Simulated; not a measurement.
Set up this calculation, as the native input.

| Property | Result |
| --- | --- |
| Task | relaxation of cell and atoms |
| Functional | PBEsol |
| Potentials or basis | all-electron LAPW, scalar-relativistic |
| Basis error allowed | 0.001 eV/atom |
| k mesh | 10 × 10 × 10 |
| Occupations | fermi-dirac, width 0.05 eV |
| Spin | no spin polarisation |
| Target pressure | 30 GPa |

The system is GaSb.

```xyz
2
Lattice="-2.7534 2.7534 1.5907 2.7534 -2.7534 1.5907 2.7534 2.7534 -1.5907" Properties=species:S:1:pos:R:3 pbc="T T T"
Sb    0.0000    0.0000    0.0000
Ga    0.0000    2.7534    0.7954
```

Measurements of this composition are mostly on another form, of space group No. 216.

One way to write it, as run:

input.yaml

```yaml
crystal:
  lattice:
    - [-2.753434, 2.753434, 1.590707]
    - [2.753434, -2.753434, 1.590707]
    - [2.753434, 2.753434, -1.590707]
  atoms:
    - { symbol: Sb, position: [0.0, 0.0, 0.0] }
    - { symbol: Ga, position: [0.75, 0.25, 0.5] }
kpoints:
  mp_grid: { grid: [10, 10, 10] }
scf:
  occupations: { method: fermi_dirac, width: 0.05 }
hamiltonian:
  xc: pbesol
  pseudopotentials: { kind: all_electron, lapw: { basis_error: 0.001 } }
output:
  forces: true
  stress: true
relax:
  f_tol: 0.01
  max_steps: 60
  cell: { p_target: 30.0 }
```

Potentials or basis: all-electron LAPW, scalar-relativistic.

Launch:

```console
$ dft run input.yaml --threads 1 --pin off --max-ram 3072MiB --backend cpu --events-out ev --progress --plain --runs-dir out
```

It gave:

```yaml
Relaxed_volume: 17.59 Å³/atom
Relaxed_cell: a = 3.795 Å, b = 3.795 Å, c = 3.795 Å, α = 98.04°, β = 98.04°, γ = 136.08°
Space_group_after_relaxing_to_0.05_Å: I-4m2 (No. 119)
Energy_change_on_relaxing_the_enthalpy_is_what_falls: +372.2 meV/atom
Ionic_steps: 6
Pressure_after_relaxing: 30.0 GPa
```

Caveat: the volume moved by over 15 %.

Run time: 2.9 min on 1 thread of Arm Neoverse V1, on a shared host, peak memory 0.43 GiB.
